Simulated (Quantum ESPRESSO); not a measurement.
The system is BAs.

```xyz
4
Lattice="3.5241 -0.0764 0.0239 -1.8283 3.0197 -0.0369 0.0395 -0.0477 5.5726" Properties=species:S:1:pos:R:3 pbc="T T T"
B     0.1271    1.9433    2.1946
B     1.5763    1.3974    4.7425
As    0.3934    1.6315    0.2842
As    1.3642    0.8309    2.5047
```

The cell comes from a database or a generator and needn't be the stable form of this composition.

Base run:

```yaml
Program: Quantum ESPRESSO 7.5
Functional: PBE
Potentials_or_basis: SSSP 1.3 efficiency PBE
Cutoff: 748 eV
Density_cutoff: 5987 eV
k_mesh: 9 × 9 × 5
Occupations: fermi-dirac, width 0.05 eV
Spin: no spin polarisation
```

Its results: band gap on the k mesh none (metal or under the smearing width); pressure 30.2 GPa; largest force 11.615 eV/Å.

**Question.** The run is repeated on the same cell with these changes: functional from PBE to PBEsol; potentials or basis from SSSP 1.3 efficiency PBE to GBRV 1.5 PBEsol; cutoff from 748 eV to 612 eV; density cutoff from 5987 eV to 4898 eV. What comes out?

**Answer.** Band gap on the k mesh none (metal or under the smearing width); pressure 27.3 GPa; largest force 11.660 eV/Å.

Caveats: so large a pressure means that the cell lies far from this level's equilibrium, or that cutoff or potentials fall short; forces of over 1 eV/Å show positions far from the minimum, so gaps and moduli don't describe the material at rest.

Wall times with 4 atoms in the input: PBE single point, 69 s; PBEsol single point, 78 s. They ran on one thread of Intel Xeon Platinum 8488C (Sapphire Rapids). Launch command: `OMP_NUM_THREADS=1 pw.x -in pw.in > pw.out`. The times give a sense of scale, and aren't a controlled comparison. The hosts were shared with other jobs, which can slow a run.
